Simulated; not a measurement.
# ZrS3: the cell at several levels of theory, part 3 of 3

Plane waves.

**4. Relaxing with PBE-D4**

Contents of input.yaml:

```yaml
crystal:
  lattice:
    - [5.0934530599, 0.0, 0.022083256]
    - [0.0, 3.610628284, 0.0]
    - [-1.1298119763, 0.0, 8.822176592]
  atoms:
    - { symbol: Zr, position: [0.2833485071, 0.75, 0.6562232899] }
    - { symbol: Zr, position: [0.7166514929, 0.25, 0.3437767101] }
    - { symbol: S, position: [0.8786793516, 0.75, 0.1643945219] }
    - { symbol: S, position: [0.1213206484, 0.25, 0.8356054781] }
    - { symbol: S, position: [0.2376737083, 0.25, 0.4440269834] }
    - { symbol: S, position: [0.7623262917, 0.75, 0.5559730166] }
    - { symbol: S, position: [0.5290910548, 0.25, 0.8305632231] }
    - { symbol: S, position: [0.4709089452, 0.75, 0.1694367769] }
kpoints:
  mp_grid: { grid: [4, 6, 4] }
hamiltonian:
  xc: pbe
  dispersion: d4
scf:
  occupations: { method: fermi_dirac, width: 0.02 }
relax:
  f_tol: 0.005
  cell: {}
```

The run is started by

```console
> dft run input.yaml --threads 2 --pin off --max-ram 29491MiB --backend cpu --events-out ev --progress --plain --runs-dir out
```

What it wrote:

```text
Engine: dft, x86_64-unknown-linux-gnu
Pseudopotentials: kind: paw
Pseudopotential: Zr, paw, valence charge 12, recommended cutoff 420 eV (normal), Zr.paw
Pseudopotential: S, paw, valence charge 6, recommended cutoff 420 eV (normal), S.paw
Functional definition: PBE
  parameter kappa = 0.804
  parameter beta = 0.06672455060314922
  exchange = pbe_x(kappa = kappa, mu = beta*pi^2/3)
  correlation = pbe_c(beta = beta)
Crystal: 8 atoms, lattice volume = 162.335 Å³
Basis set: ecut = 420 eV, 3149 PW (Γ), exchange–correlation on 72×50×120 points (8 copies of the dense FFT grid, shifted against one another)
Bands: 38, of which v1, the nominal top of the filled ones, is band 30 counted from 1 (29 counted from 0)
Symmetry: 4 space group operations
Space group: P21/m (ITA 11), of the structure as read, at distance tolerance 5.5e-5 Å
k-points: 40 of 96
Non-local potential: Zr, projectors of the file, l = 0: 3, l = 1: 2, l = 2: 2, l = 3: 2
Non-local potential: S, projectors of the file, l = 0: 2, l = 1: 2, l = 2: 2
PAW form: soft (Blöchl's): semilocal exchange-correlation on the pseudo side does not see the compensation charge
PAW one-centre angular grid: Zr, 590 points (default); XC on 64 Gauss nodes
PAW one-centre angular grid: S, 110 points (default); XC on 64 Gauss nodes
Initial density: superposition of atomic densities (neutral atoms: chi_scale 0, normalization atom), corrected by the library's trained network
Initial wavefunctions: pseudopotential atomic-orbital guess
Functional: x = pbe(κ = 0.804, μ = 0.2195149727645171), c = pbe(β = 0.06672455060314922)
SCF iter   1: F=—  HF=-13792.247178 eV  |F-HF|=—  |Δ(HF+E_count)|=         —  Δρ=4.67e-3  dr2=8.39e-2  ethr=1.77e-3  ⟨swp⟩=6.3  Hψ=6639  notcnv=0
preconditioner: auto → Resta (q_TF=auto, 2.311 Å⁻¹)  ε∞=6.2  [insulator: Δε(μ)=1.035 eV  Ē_g=8.486 eV  σ=0.020 eV  W_gap=1.00  n_scr=38 (ndim 8)  ℏωp=19.3 eV  f_vac=0.005  D(μ)=0.00/eV (n_scr^D=0)  ε∞_Penn≈6.2]
SCF iter   2: F=—  HF=-13792.238682 eV  |F-HF|=—  |Δ(HF+E_count)|=   8.50e-3  Δρ=2.31e-3  dr2=9.74e-3  ethr=1.40e-4  ⟨swp⟩=2.1  Hψ=2073  notcnv=0  defer=98
SCF iter   3: F=—  HF=-13792.240362 eV  |F-HF|=—  |Δ(HF+E_count)|=   1.68e-3  Δρ=8.71e-4  dr2=1.41e-3  ethr=1.62e-5  ⟨swp⟩=2.4  Hψ=2346  notcnv=0  defer=98
SCF iter   4: F=—  HF=-13792.240778 eV  |F-HF|=—  |Δ(HF+E_count)|=   4.17e-4  Δρ=1.86e-4  dr2=8.78e-5  ethr=2.35e-6  ⟨swp⟩=2.0  Hψ=2078  notcnv=0  defer=98
SCF iter   5: F=—  HF=-13792.240804 eV  |F-HF|=—  |Δ(HF+E_count)|=   2.54e-5  Δρ=6.84e-5  dr2=8.61e-6  ethr=1.46e-7  ⟨swp⟩=2.1  Hψ=2106  notcnv=0  defer=98
SCF iter   6: F=—  HF=-13792.240810 eV  |F-HF|=—  |Δ(HF+E_count)|=   6.74e-6  Δρ=1.73e-5  dr2=6.25e-7  ethr=1.44e-8  ⟨swp⟩=2.0  Hψ=2222  notcnv=0  defer=98
SCF iter   7: F=-13792.240811 eV  HF=-13792.240811 eV  |F-HF|=4.39e-8  |Δ(HF+E_count)|=   7.66e-7  Δρ=4.01e-6  dr2=3.73e-8  ethr=1.67e-10  ⟨swp⟩=5.0  Hψ=5516  notcnv=0
SCF 1 converged in 7 iterations: F = -13792.240811 eV  dr2 = 3.73e-8
relax step   1: F+E_penalty+E_count = -13792.24081128 eV  Δ(F+E_penalty+E_count) = +0.000e0 eV  max|allowed force component| = 9.689e-3 eV/Å  Δτ_max = 0.0000 Å  P = +0.567 GPa  Ω = 162.335 Å³  (7 SCF iters, dr2 threshold 1.00e-7 eV, accepted)
Crystal: 8 atoms, lattice volume = 167.404 Å³
Basis set: ecut = 420 eV, 3287 PW (Γ), exchange–correlation on 72×50×120 points (8 copies of the dense FFT grid, shifted against one another)
Initial density: handed on by an earlier stage of this run
Initial wavefunctions: those handed on with the density
iter 1 solved again at ethr=1.45e-4 eV; its pass at ethr=3.10e-3 eV (dr2=8.70e-2 eV) is discarded
SCF iter   1: F=—  HF=-13792.251523 eV  |F-HF|=—  |Δ(HF+E_count)|=         —  Δρ=4.75e-3  dr2=8.61e-2  ethr=1.45e-4  ⟨swp⟩=1.6  Hψ=7789  notcnv=0
preconditioner: auto → Resta (q_TF=auto, 2.299 Å⁻¹)  ε∞=6.0  [insulator: Δε(μ)=1.178 eV  Ē_g=8.483 eV  σ=0.020 eV  W_gap=1.00  n_scr=38 (ndim 8)  ℏωp=19.0 eV  f_vac=0.018  D(μ)=0.00/eV (n_scr^D=0)  ε∞_Penn≈6.0]
SCF iter   2: F=—  HF=-13792.236198 eV  |F-HF|=—  |Δ(HF+E_count)|=   1.53e-2  Δρ=2.47e-3  dr2=1.12e-2  ethr=1.43e-4  ⟨swp⟩=2.1  Hψ=2408  notcnv=0
SCF iter   3: F=—  HF=-13792.234061 eV  |F-HF|=—  |Δ(HF+E_count)|=   2.14e-3  Δρ=7.95e-4  dr2=1.76e-3  ethr=1.87e-5  ⟨swp⟩=2.0  Hψ=2454  notcnv=0
SCF iter   4: F=—  HF=-13792.233997 eV  |F-HF|=—  |Δ(HF+E_count)|=   6.38e-5  Δρ=2.49e-4  dr2=1.53e-4  ethr=2.94e-6  ⟨swp⟩=2.0  Hψ=2088  notcnv=0
SCF iter   5: F=—  HF=-13792.234033 eV  |F-HF|=—  |Δ(HF+E_count)|=   3.65e-5  Δρ=6.98e-5  dr2=1.29e-5  ethr=2.55e-7  ⟨swp⟩=2.0  Hψ=2380  notcnv=0
SCF iter   6: F=—  HF=-13792.234043 eV  |F-HF|=—  |Δ(HF+E_count)|=   9.53e-6  Δρ=2.28e-5  dr2=1.78e-6  ethr=2.15e-8  ⟨swp⟩=2.0  Hψ=2270  notcnv=0
SCF iter   7: F=-13792.234044 eV  HF=-13792.234044 eV  |F-HF|=7.32e-8  |Δ(HF+E_count)|=   1.14e-6  Δρ=4.79e-6  dr2=5.02e-8  ethr=1.33e-9  ⟨swp⟩=4.0  Hψ=4904  notcnv=0
SCF 2 converged in 7 iterations: F = -13792.234044 eV  dr2 = 5.02e-8
relax step   2: F+E_penalty+E_count = -13792.23404410 eV  Δ(F+E_penalty+E_count) = +6.767e-3 eV  max|allowed force component| = 1.080e-1 eV/Å  Δτ_max = 0.0667 Å  P = -0.222 GPa  Ω = 167.404 Å³  energy of the carried Pulay correction = -4.869e-4 eV  (7 SCF iters, dr2 threshold 8.00e-7 eV, rejected (line search))
Crystal: 8 atoms, lattice volume = 164.924 Å³
Basis set: ecut = 420 eV, 3227 PW (Γ), exchange–correlation on 72×50×120 points (8 copies of the dense FFT grid, shifted against one another)
iter 1 solved again at ethr=4.22e-5 eV; its pass at ethr=3.10e-3 eV (dr2=2.53e-2 eV) is discarded
SCF iter   1: F=—  HF=-13792.249813 eV  |F-HF|=—  |Δ(HF+E_count)|=         —  Δρ=3.28e-3  dr2=2.59e-2  ethr=4.22e-5  ⟨swp⟩=2.3  Hψ=7824  notcnv=0
preconditioner: auto → Resta (q_TF=auto, 2.305 Å⁻¹)  ε∞=6.1  [insulator: Δε(μ)=1.081 eV  Ē_g=8.460 eV  σ=0.020 eV  W_gap=1.00  n_scr=38 (ndim 8)  ℏωp=19.2 eV  f_vac=0.008  D(μ)=0.00/eV (n_scr^D=0)  ε∞_Penn≈6.1]
SCF iter   2: F=—  HF=-13792.244976 eV  |F-HF|=—  |Δ(HF+E_count)|=   4.84e-3  Δρ=1.74e-3  dr2=4.44e-3  ethr=4.22e-5  ⟨swp⟩=2.0  Hψ=2404  notcnv=0
SCF iter   3: F=—  HF=-13792.244178 eV  |F-HF|=—  |Δ(HF+E_count)|=   7.98e-4  Δρ=4.56e-4  dr2=6.25e-4  ethr=7.40e-6  ⟨swp⟩=2.0  Hψ=2165  notcnv=0
SCF iter   4: F=—  HF=-13792.244147 eV  |F-HF|=—  |Δ(HF+E_count)|=   3.05e-5  Δρ=1.57e-4  dr2=5.55e-5  ethr=1.04e-6  ⟨swp⟩=2.0  Hψ=2019  notcnv=0
SCF iter   5: F=—  HF=-13792.244151 eV  |F-HF|=—  |Δ(HF+E_count)|=   3.67e-6  Δρ=3.94e-5  dr2=3.87e-6  ethr=9.25e-8  ⟨swp⟩=2.0  Hψ=2340  notcnv=0
SCF iter   6: F=—  HF=-13792.244151 eV  |F-HF|=—  |Δ(HF+E_count)|=   1.80e-7  Δρ=1.30e-5  dr2=6.00e-7  ethr=6.46e-9  ⟨swp⟩=2.0  Hψ=2308  notcnv=0
SCF iter   7: F=—  HF=-13792.244151 eV  |F-HF|=—  |Δ(HF+E_count)|=   2.00e-7  Δρ=3.14e-6  dr2=2.01e-8  ethr=1.00e-9  ⟨swp⟩=2.0  Hψ=2176  notcnv=0
SCF iter   8: F=—  HF=-13792.244151 eV  |F-HF|=—  |Δ(HF+E_count)|=   2.96e-8  Δρ=6.02e-7  dr2=9.85e-10  ethr=3.35e-11  ⟨swp⟩=2.0  Hψ=2360  notcnv=0
SCF iter   9: F=—  HF=-13792.244151 eV  |F-HF|=—  |Δ(HF+E_count)|=   1.01e-9  Δρ=2.31e-7  dr2=1.22e-10  ethr=1.64e-12  ⟨swp⟩=2.0  Hψ=2322  notcnv=0
SCF iter  10: F=-13792.244151 eV  HF=-13792.244151 eV  |F-HF|=7.28e-12  |Δ(HF+E_count)|=  8.00e-11  Δρ=9.89e-8  dr2=3.26e-11  ethr=1.00e-12  ⟨swp⟩=4.0  Hψ=4946  notcnv=0
SCF 3 converged in 10 iterations: F = -13792.244151 eV  dr2 = 3.26e-11
relax step   3: F+E_penalty+E_count = -13792.24415147 eV  Δ(F+E_penalty+E_count) = -3.340e-3 eV  max|allowed force component| = 2.530e-2 eV/Å  Δτ_max = 0.0190 Å  P = -0.235 GPa  Ω = 164.924 Å³  energy of the carried Pulay correction = -2.506e-4 eV  (10 SCF iters, accepted)
Crystal: 8 atoms, lattice volume = 164.669 Å³
Basis set: ecut = 420 eV, 3223 PW (Γ), exchange–correlation on 72×50×120 points (8 copies of the dense FFT grid, shifted against one another)
iter 1 solved again at ethr=1.13e-6 eV; its pass at ethr=3.10e-3 eV (dr2=6.80e-4 eV) is discarded
SCF iter   1: F=—  HF=-13792.244763 eV  |F-HF|=—  |Δ(HF+E_count)|=         —  Δρ=4.30e-4  dr2=6.70e-4  ethr=1.13e-6  ⟨swp⟩=3.0  Hψ=7779  notcnv=0
preconditioner: auto → Resta (q_TF=auto, 2.306 Å⁻¹)  ε∞=6.1  [insulator: Δε(μ)=1.071 eV  Ē_g=8.474 eV  σ=0.020 eV  W_gap=1.00  n_scr=38 (ndim 8)  ℏωp=19.2 eV  f_vac=0.009  D(μ)=0.00/eV (n_scr^D=0)  ε∞_Penn≈6.1]
SCF iter   2: F=—  HF=-13792.244664 eV  |F-HF|=—  |Δ(HF+E_count)|=   9.90e-5  Δρ=1.75e-4  dr2=3.95e-5  ethr=1.12e-6  ⟨swp⟩=2.1  Hψ=1928  notcnv=0
SCF iter   3: F=—  HF=-13792.244634 eV  |F-HF|=—  |Δ(HF+E_count)|=   2.91e-5  Δρ=7.69e-5  dr2=9.14e-6  ethr=6.59e-8  ⟨swp⟩=2.4  Hψ=2234  notcnv=0
SCF iter   4: F=—  HF=-13792.244634 eV  |F-HF|=—  |Δ(HF+E_count)|=   4.89e-7  Δρ=1.52e-5  dr2=5.03e-7  ethr=1.52e-8  ⟨swp⟩=2.5  Hψ=2273  notcnv=0
SCF iter   5: F=-13792.244634 eV  HF=-13792.244634 eV  |F-HF|=2.40e-8  |Δ(HF+E_count)|=   1.84e-7  Δρ=5.01e-6  dr2=6.10e-8  ethr=5.16e-10  ⟨swp⟩=4.0  Hψ=4879  notcnv=0
SCF 4 converged in 5 iterations: F = -13792.244634 eV  dr2 = 6.10e-8
relax step   4: F+E_penalty+E_count = -13792.24463415 eV  Δ(F+E_penalty+E_count) = -4.827e-4 eV  max|allowed force component| = 1.022e-2 eV/Å  Δτ_max = 0.0047 Å  P = +0.001 GPa  Ω = 164.669 Å³  energy of the carried Pulay correction = -2.261e-4 eV  (5 SCF iters, dr2 threshold 3.10e-7 eV, accepted)
Crystal: 8 atoms, lattice volume = 164.699 Å³
iter 1 solved again at ethr=1.08e-7 eV; its pass at ethr=3.10e-3 eV (dr2=6.51e-5 eV) is discarded
SCF iter   1: F=—  HF=-13792.244646 eV  |F-HF|=—  |Δ(HF+E_count)|=         —  Δρ=2.54e-4  dr2=6.42e-5  ethr=1.08e-7  ⟨swp⟩=2.6  Hψ=7228  notcnv=0
preconditioner: auto → Resta (q_TF=auto, 2.306 Å⁻¹)  ε∞=6.1  [insulator: Δε(μ)=1.069 eV  Ē_g=8.482 eV  σ=0.020 eV  W_gap=1.00  n_scr=38 (ndim 8)  ℏωp=19.2 eV  f_vac=0.009  D(μ)=0.00/eV (n_scr^D=0)  ε∞_Penn≈6.1]
SCF iter   2: F=—  HF=-13792.244629 eV  |F-HF|=—  |Δ(HF+E_count)|=   1.64e-5  Δρ=1.34e-4  dr2=1.51e-5  ethr=1.07e-7  ⟨swp⟩=1.0  Hψ=1520  notcnv=0
SCF iter   3: F=—  HF=-13792.244628 eV  |F-HF|=—  |Δ(HF+E_count)|=   1.61e-6  Δρ=1.99e-5  dr2=1.32e-6  ethr=2.51e-8  ⟨swp⟩=2.2  Hψ=2374  notcnv=0
SCF iter   4: F=—  HF=-13792.244626 eV  |F-HF|=—  |Δ(HF+E_count)|=   1.17e-6  Δρ=6.48e-6  dr2=8.64e-8  ethr=2.20e-9  ⟨swp⟩=2.1  Hψ=1989  notcnv=0
SCF iter   5: F=—  HF=-13792.244626 eV  |F-HF|=—  |Δ(HF+E_count)|=   2.60e-8  Δρ=2.39e-6  dr2=1.37e-8  ethr=1.44e-10  ⟨swp⟩=2.0  Hψ=2162  notcnv=0
SCF iter   6: F=-13792.244626 eV  HF=-13792.244626 eV  |F-HF|=4.22e-10  |Δ(HF+E_count)|=   3.68e-9  Δρ=6.69e-7  dr2=1.15e-9  ethr=1.09e-11  ⟨swp⟩=4.0  Hψ=4912  notcnv=0
SCF 5 converged in 6 iterations: F = -13792.244626 eV  dr2 = 1.15e-9
relax step   5: F+E_penalty+E_count = -13792.24462649 eV  Δ(F+E_penalty+E_count) = +7.664e-6 eV  max|allowed force component| = 3.241e-2 eV/Å  Δτ_max = 0.0043 Å  P = +0.042 GPa  Ω = 164.699 Å³  energy of the carried Pulay correction = -2.289e-4 eV  (6 SCF iters, dr2 threshold 6.52e-9 eV, rejected (line search))
Crystal: 8 atoms, lattice volume = 164.683 Å³
iter 1 solved again at ethr=3.27e-8 eV; its pass at ethr=3.10e-3 eV (dr2=1.96e-5 eV) is discarded
SCF iter   1: F=—  HF=-13792.244707 eV  |F-HF|=—  |Δ(HF+E_count)|=         —  Δρ=1.45e-4  dr2=2.00e-5  ethr=3.27e-8  ⟨swp⟩=2.5  Hψ=7083  notcnv=0
preconditioner: auto → Resta (q_TF=auto, 2.306 Å⁻¹)  ε∞=6.1  [insulator: Δε(μ)=1.070 eV  Ē_g=8.478 eV  σ=0.020 eV  W_gap=1.00  n_scr=38 (ndim 8)  ℏωp=19.2 eV  f_vac=0.009  D(μ)=0.00/eV (n_scr^D=0)  ε∞_Penn≈6.1]
SCF iter   2: F=—  HF=-13792.244689 eV  |F-HF|=—  |Δ(HF+E_count)|=   1.82e-5  Δρ=7.38e-5  dr2=4.83e-6  ethr=3.27e-8  ⟨swp⟩=1.3  Hψ=1662  notcnv=0
SCF iter   3: F=—  HF=-13792.244687 eV  |F-HF|=—  |Δ(HF+E_count)|=   1.40e-6  Δρ=1.04e-5  dr2=2.46e-7  ethr=8.04e-9  ⟨swp⟩=2.0  Hψ=2297  notcnv=0
SCF iter   4: F=—  HF=-13792.244687 eV  |F-HF|=—  |Δ(HF+E_count)|=   1.35e-8  Δρ=3.00e-6  dr2=1.74e-8  ethr=4.10e-10  ⟨swp⟩=2.2  Hψ=2130  notcnv=0
SCF iter   5: F=—  HF=-13792.244687 eV  |F-HF|=—  |Δ(HF+E_count)|=   7.00e-9  Δρ=9.31e-7  dr2=1.85e-9  ethr=2.91e-11  ⟨swp⟩=2.0  Hψ=2185  notcnv=0
SCF iter   6: F=—  HF=-13792.244687 eV  |F-HF|=—  |Δ(HF+E_count)|=   1.43e-9  Δρ=2.91e-7  dr2=3.21e-10  ethr=3.08e-12  ⟨swp⟩=2.0  Hψ=2358  notcnv=0
SCF iter   7: F=-13792.244687 eV  HF=-13792.244687 eV  |F-HF|=1.46e-11  |Δ(HF+E_count)|=  5.28e-11  Δρ=1.24e-7  dr2=5.55e-11  ethr=1.00e-12  ⟨swp⟩=4.0  Hψ=4972  notcnv=0
SCF 6 converged in 7 iterations: F = -13792.244687 eV  dr2 = 5.55e-11
relax step   6: F+E_penalty+E_count = -13792.24468723 eV  Δ(F+E_penalty+E_count) = -5.308e-5 eV  max|allowed force component| = 4.602e-3 eV/Å  Δτ_max = 0.0021 Å  P = +0.009 GPa  Ω = 164.683 Å³  energy of the carried Pulay correction = -2.274e-4 eV  (7 SCF iters, accepted)
Initial wavefunctions: pseudopotential atomic-orbital guess (no wavefunctions were taken with the density)
iter 1 solved again at ethr=1.03e-7 eV; its pass at ethr=3.10e-3 eV (dr2=6.16e-5 eV) is discarded
SCF iter   1: F=—  HF=-13792.244935 eV  |F-HF|=—  |Δ(HF+E_count)|=         —  Δρ=1.44e-5  dr2=3.30e-8  ethr=1.03e-7  ⟨swp⟩=3.0  Hψ=11195  notcnv=0
preconditioner: auto → Resta (q_TF=auto, 2.306 Å⁻¹)  ε∞=6.1  [insulator: Δε(μ)=1.071 eV  Ē_g=8.478 eV  σ=0.020 eV  W_gap=1.00  n_scr=38 (ndim 8)  ℏωp=19.2 eV  f_vac=0.009  D(μ)=0.00/eV (n_scr^D=0)  ε∞_Penn≈6.1]
SCF iter   2: F=—  HF=-13792.244923 eV  |F-HF|=—  |Δ(HF+E_count)|=   1.22e-5  Δρ=7.44e-6  dr2=9.13e-9  ethr=5.50e-11  ⟨swp⟩=2.9  Hψ=2953  notcnv=0
SCF iter   3: F=—  HF=-13792.244923 eV  |F-HF|=—  |Δ(HF+E_count)|=   4.25e-7  Δρ=1.72e-6  dr2=6.37e-10  ethr=1.52e-11  ⟨swp⟩=2.0  Hψ=2720  notcnv=0
SCF iter   4: F=-13792.244923 eV  HF=-13792.244923 eV  |F-HF|=1.09e-11  |Δ(HF+E_count)|=   1.98e-8  Δρ=2.52e-7  dr2=5.10e-11  ethr=1.00e-12  ⟨swp⟩=3.0  Hψ=6199  notcnv=0
SCF 7 converged in 4 iterations: F = -13792.244923 eV  dr2 = 5.10e-11
relax step   7: F+E_penalty+E_count = -13792.24492326 eV  Δ(F+E_penalty+E_count) = -2.360e-4 eV  max|allowed force component| = 4.550e-3 eV/Å  Δτ_max = 0.0000 Å  P = +0.010 GPa  Ω = 164.683 Å³  stress off target by 2.95e-2 GPa  SCF on the basis re-selected at this cell (its energy is not comparable with the rows above)  (4 SCF iters)
basis re-selected at this cell: Δ(F+E_penalty+E_count) = -2.360e-4 eV, ΔP = +0.001 GPa vs the last step (what re-selecting the basis moved, of the pressure what is left beyond the Pulay correction that the steps carried, after the strain that the cell walked since its last selection, with what the two solves' SCF thresholds leave and, on support functions, any second-order correction that the steps lacked; it is no measure of the basis error at this ecutwfc). This SCF's stress stands 2.95e-2 GPa from its target on what of the cell is left free (relax.cell.stress_tol is 5.00e-2 GPa) and its largest allowed force component is 4.55e-3 eV/Å (relax.f_tol is 5.00e-3 eV/Å): within both
SCF converged after 4 iterations
Free energy (F): -13792.244923 eV
Harris-Foulkes:  -13792.244923 eV  (|F-HF|=1.09e-11)
Internal energy: -13792.244923 eV  (E = F + TS)
E sigma→0 (E₀):  -13792.244923 eV
Fermi energy:    8.159701 eV
--- Per-component energies (eV) ---
  E_band       = -288.726385
  E_kinetic    = 1311.143074
  E_local      = -2920.413680  (includes V_loc(G=0)·N_el)
  E_nonlocal   = 327.912654
  E_hartree    = 1046.220952
  E_xc         = -909.514388
  E_vxc        = -911.111328  (∫ρ·V_xc dr)
  E_paw        = -9508.517953  (= ΣΔE_a)
  E_vpaw       = -188.698959  (= ΣTr[D̂ρ^β])
  E_aug_tail   = 0.000057  (compensation charges beyond the density's cutoff)
  E_ewald      = -3136.628710
  E_disp       = -2.446929  (pairwise vdW)
  E_smearing   = -0.000000  (= −TS)
  E_closure    = 0.000000  (closes the sum)
  Σ components = -13792.244923   (vs F -13792.244923, Δ=0.00e0)
--- Forces (eV/Å), atoms counted from 1 ---
  atom   1  Zr     0.00163046     0.00000000    -0.00279442
  atom   2  Zr    -0.00163046     0.00000000     0.00279442
  atom   3  S      0.00455007     0.00000000     0.00176667
  atom   4  S     -0.00455007     0.00000000    -0.00176667
  atom   5  S     -0.00000170     0.00000000     0.00094104
  atom   6  S      0.00000170     0.00000000    -0.00094104
  atom   7  S      0.00313914     0.00000000     0.00421190
  atom   8  S     -0.00313914     0.00000000    -0.00421190
  max |Σ_I F_I| component: 0.00e0 eV/Å
--- Stress (GPa, compression-positive) ---
        0.029470       0.000000      -0.000195
        0.000000      -0.008848       0.000000
       -0.000195       0.000000       0.008878
  P = ⅓ Tr σ = 0.0098 GPa (0.098 kbar)
--- Relaxed structure (6 steps of the walk, 4 accepted, 1 SCFs on fresh bases) ---
  F+E_penalty+E_count = -13792.24492326 eV   max|allowed force component| = 4.550e-3 eV/Å   (the final SCF, on the basis selected at the relaxed cell)
  cell:  # Å, volume = 164.6828 Å³
    - [5.114696550658619, -3.6611593661923054e-18, 0.021030155027408313]
    - [-2.5877900307959835e-18, 3.61887424079493, -1.73427818202809e-18]
    - [-1.13665332374163, -3.42776692560842e-18, 8.892559738103683]
  atoms:
    - { symbol: Zr, position: [0.2831936182998805, 0.7499999999999999, 0.6550342671191347] }
    - { symbol: Zr, position: [0.7168063817001195, 0.25, 0.3449657328808656] }
    - { symbol: S, position: [0.8784632715040734, 0.7499999999999999, 0.16709490818063746] }
    - { symbol: S, position: [0.12153672849592662, 0.25, 0.8329050918193627] }
    - { symbol: S, position: [0.23777200712529373, 0.25, 0.444632606608193] }
    - { symbol: S, position: [0.7622279928747063, 0.7499999999999999, 0.5553673933918072] }
    - { symbol: S, position: [0.5275983876260018, 0.25, 0.8283788385196783] }
    - { symbol: S, position: [0.47240161237399814, 0.7499999999999999, 0.17162116148032186] }
```

Run time: 32 s. Hardware: 2 threads of AMD EPYC 7R13 (Zen 3), shared host; peak memory 0.68 GiB.

The steps:

```csv
step,energy change (meV/atom),largest force (eV/Å),pressure (GPa),volume (Å³/atom)
1,0.0,0.0097,0.57,20.292
2*,0.8,0.1080,-0.22,20.926
3,-0.4,0.0253,-0.23,20.616
4,-0.5,0.0102,0.00,20.584
5*,-0.5,0.0324,0.04,20.587
6,-0.5,0.0046,0.01,20.585
7,-0.5,0.0046,0.01,20.585
```

A star marks a trial step that the optimiser took back.

The table lists every geometry solved, with passes on a fresh basis, whose energies don't compare exactly with the rows above.

```
                       before   after   change
                a (Å)   5.094   5.115  +0.42 %
                b (Å)   3.611   3.619  +0.23 %
                c (Å)   8.894   8.965  +0.79 %
                β (°)  97.049  97.049  -0.00 %
     volume (Å³/atom)  20.292  20.585  +1.45 %
shortest distance (Å)   2.083   2.082  -0.03 %
          space group  P2_1/m  P2_1/m     same
```

**5. The cells side by side**

This closing draws on all 3 parts.

```
       level  a (Å)  b (Å)  c (Å)   β (°)  volume (Å³/atom)  space group  SCF geometries
  PBE-D3(BJ)  5.094  3.611  8.894  97.049            20.292       P2_1/m               7
r2SCAN+rVV10  5.152  3.638  9.009  97.404            20.931       P2_1/m               7
      PBE-D4  5.115  3.619  8.965  97.049            20.585       P2_1/m               7
```

**Reading.** The first relaxation changed the volume by -5.9 % from the start. PBE-D3(BJ) gives the smallest cell and r2SCAN+rVV10 the largest; they differ by 3.1 % in volume, a mean of 1.0 % in length.
